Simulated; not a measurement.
A relaxation computed with an electronic-structure code, from input to last step.

```yaml
crystal:
  lattice:
    - [3.258, 0.0, 0.0]
    - [0.0, 3.937, 0.0]
    - [0.0, 0.0, 7.803]
  atoms:
    - { symbol: Ti, position: [0.0, 0.5, 0.1] }
    - { symbol: Ti, position: [0.5, 0.0, 0.9] }
    - { symbol: "N", position: [0.5, 0.5, 0.95] }
    - { symbol: "N", position: [0.0, 0.0, 0.05] }
    - { symbol: Cl, position: [0.5, 0.5, 0.33] }
    - { symbol: Cl, position: [0.0, 0.0, 0.67] }
basis:
  ecutwfc: 420
kpoints:
  mp_grid: { grid: [8, 6, 4] }
hamiltonian:
  xc: pbe
  dispersion: d3bj
scf:
  occupations: { method: gaussian, width: 0.02 }
output:
  forces: true
  stress: true
  eigenvalues: true
relax:
  adjacent_minimum: "off"
  f_tol: 0.02
  max_steps: 70
  cell: { stress_tol: 0.1 }
```

```bash
dft run input.yaml --threads 2 --pin off --max-ram 5120MiB --backend cpu --events-out ev --progress --plain --runs-dir out
```

All numbers below come from DFT PBE+D3(BJ), scalar-relativistic, plane waves, PAW.

Of 5 frames 5 are shown, positions in Å and forces in eV/Å; the SCF threshold varies from step to step. Steps run on the plane waves of an earlier cell, with a Pulay correction in the pressure. The basis is chosen afresh for the last frame, the zero of the energies, and can be on the way; energy and pressure step there, also at an unchanged geometry.

```xyz
6
Lattice="3.2580 0.0000 0.0000 0.0000 3.9370 0.0000 0.0000 0.0000 7.8030" Properties=species:S:1:pos:R:3:forces:R:3 pbc="T T T" step=1 free_energy_over_end_meV_per_atom=2.75 pressure_GPa=-0.25
Ti    0.0000    1.9685    0.7803    0.0000    0.0000   -0.5380
Ti    1.6290    0.0000    7.0227    0.0000    0.0000    0.5380
N     1.6290    1.9685    7.4128    0.0000    0.0000    0.0490
N     0.0000    0.0000    0.3901    0.0000    0.0000   -0.0490
Cl    1.6290    1.9685    2.5750    0.0000    0.0000    0.3570
Cl    0.0000    0.0000    5.2280    0.0000    0.0000   -0.3570
6
Lattice="3.2321 0.0000 0.0000 0.0000 3.9291 0.0000 0.0000 0.0000 7.7348" Properties=species:S:1:pos:R:3:forces:R:3 pbc="T T T" step=2 free_energy_over_end_meV_per_atom=0.55 pressure_GPa=-0.22
Ti    0.0000    1.9645    0.7797    0.0000    0.0000   -0.1040
Ti    1.6161    0.0000    6.9551    0.0000    0.0000    0.1040
N     1.6161    1.9645    7.3383    0.0000    0.0000    0.0930
N     0.0000    0.0000    0.3965    0.0000    0.0000   -0.0930
Cl    1.6161    1.9645    2.6185    0.0000    0.0000   -0.1200
Cl    0.0000    0.0000    5.1163    0.0000    0.0000    0.1200
6
Lattice="3.2459 0.0000 0.0000 0.0000 3.9293 0.0000 0.0000 0.0000 7.7706" Properties=species:S:1:pos:R:3:forces:R:3 pbc="T T T" step=3 free_energy_over_end_meV_per_atom=-0.11 pressure_GPa=-0.07
Ti    0.0000    1.9646    0.7719    0.0000    0.0000   -0.0670
Ti    1.6230    0.0000    6.9988    0.0000    0.0000    0.0670
N     1.6230    1.9646    7.3778    0.0000    0.0000    0.0530
N     0.0000    0.0000    0.3928    0.0000    0.0000   -0.0530
Cl    1.6230    1.9646    2.6006    0.0000    0.0000    0.0060
Cl    0.0000    0.0000    5.1701    0.0000    0.0000   -0.0060
6
Lattice="3.2491 0.0000 0.0000 0.0000 3.9288 0.0000 0.0000 0.0000 7.7754" Properties=species:S:1:pos:R:3:forces:R:3 pbc="T T T" step=4 free_energy_over_end_meV_per_atom=-0.15 pressure_GPa=0.00
Ti    0.0000    1.9644    0.7700    0.0000    0.0000   -0.0030
Ti    1.6245    0.0000    7.0054    0.0000    0.0000    0.0030
N     1.6245    1.9644    7.3895    0.0000    0.0000   -0.0100
N     0.0000    0.0000    0.3859    0.0000    0.0000    0.0100
Cl    1.6245    1.9644    2.6004    0.0000    0.0000   -0.0020
Cl    0.0000    0.0000    5.1750    0.0000    0.0000    0.0020
6
Lattice="3.2491 0.0000 0.0000 0.0000 3.9288 0.0000 0.0000 0.0000 7.7754" Properties=species:S:1:pos:R:3:forces:R:3 pbc="T T T" step=5 free_energy_over_end_meV_per_atom=0.00 pressure_GPa=-0.01
Ti    0.0000    1.9644    0.7700    0.0000    0.0000   -0.0030
Ti    1.6245    0.0000    7.0054    0.0000    0.0000    0.0030
N     1.6245    1.9644    7.3895    0.0000    0.0000   -0.0100
N     0.0000    0.0000    0.3859    0.0000    0.0000    0.0100
Cl    1.6245    1.9644    2.6004    0.0000    0.0000   -0.0020
Cl    0.0000    0.0000    5.1750    0.0000    0.0000    0.0020
```

The run took 21 s on 2 threads of Intel(R) Xeon(R) Platinum 8488C (Sapphire Rapids) (shared host), peak memory 0.54 GiB.